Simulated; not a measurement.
## TiO: a vibration from a frozen displacement

Computed with DFT PBEsol, scalar-relativistic, plane waves, PAW. The runs took a 420 eV cutoff, a Γ-centred 12×12×16 mesh and Gaussian smearing (0.15 eV). No spin polarisation. Energies are free energies at this smearing, counted from the undisturbed cell; pressure is positive in compression.

Reference structure (relaxed at this level; this form isn't the usual structure):

```
Ti O
1.0
     4.95844    0.00000    0.00000
    -2.47922    4.29413    0.00000
     0.00000    0.00000    2.83597
Ti O
3 3
Direct
  0.66667 0.33333 0.50000
  0.33333 0.66667 0.50000
  0.00000 0.00000 0.00000
  0.60529 0.60529 0.00000
  0.39471 0.00000 0.00000
  0.00000 0.39471 0.00000
```

Atom 3 (Ti) is moved by x along the Cartesian unit vector (0.000, 0.000, 1.000); the cell and all other atoms stay fixed. The cell's volume is 60.38 Å³; the moved atoms weigh 47.867 u together and the others 143.731 u.

| x (Å) | ΔE (meV/cell) | total force on the moved atoms along the move (eV/Å) | pressure (GPa) |
| --- | --- | --- | --- |
| -0.3000 | 408.28 | 2.6280 | 0.1719 |
| -0.1800 | 149.96 | 1.6494 | 0.0715 |
| -0.0600 | 16.80 | 0.5596 | 0.0178 |
| 0.0000 | 0.00 | 0.0000 | 0.0110 |
| 0.1200 | 67.01 | -1.1122 | 0.0381 |
| 0.2400 | 264.40 | -2.1597 | 0.1169 |

Q: What frequency belongs to this motion?

A: The force constant is k = −dF/dx = 9.307 eV/Å², from the parabola through x = -0.0600, 0 and 0.1200. In every cell the moved atoms swing against the rest, so the mass is μ = m₁m₂/(m₁ + m₂) = 35.908 u, and ν̃ = 521.5 cm⁻¹ × √(|k|/μ) = 265 cm⁻¹. The pattern needn't be a normal mode: ν̃² is then a weighted mean of the squared nonzero frequencies at the zone centre of this cell, so it lies between the lowest and the highest of them.

Q: How far does the harmonic law reach?

A: At x = -0.300 Å, kx²/2 = 418.82 meV against the computed 408.28 meV (-2.5 %): the well is still close to harmonic there.

No gap shows at this level, though a semilocal functional can close a small gap that the real compound has; without a gap these slopes depend on the k mesh and the smearing.

Cost: 6 runs of about 4.8 core-minutes in all, on Arm Neoverse V1 (shared hosts).

The moved Ti sits in a plane of O atoms that is a mirror plane of the cell, so the force at x = 0 vanishes by symmetry. It is the positive curvature that shows stability against this displacement. To first order the motion bends the in-plane Ti–O bonds without stretching them. The stiffness therefore probably comes from the loss of planar Ti–O overlap and from repulsion by the neighbouring Ti layers.

The restoring force per unit displacement falls steadily with amplitude, so the well softens slightly. Bond stretching alone would harden it, which suggests that the bending resistance weakens as the atom leaves the plane. The pressure rises with displacement in both directions, which means that the force constant would fall if the cell expanded, as in ordinary positive Grüneisen behaviour.

Because the periodic images of the moved atom shift together, the Ti–Ti spacing along the c axis never changes, and the calculation does not test a pairing distortion of these chains.
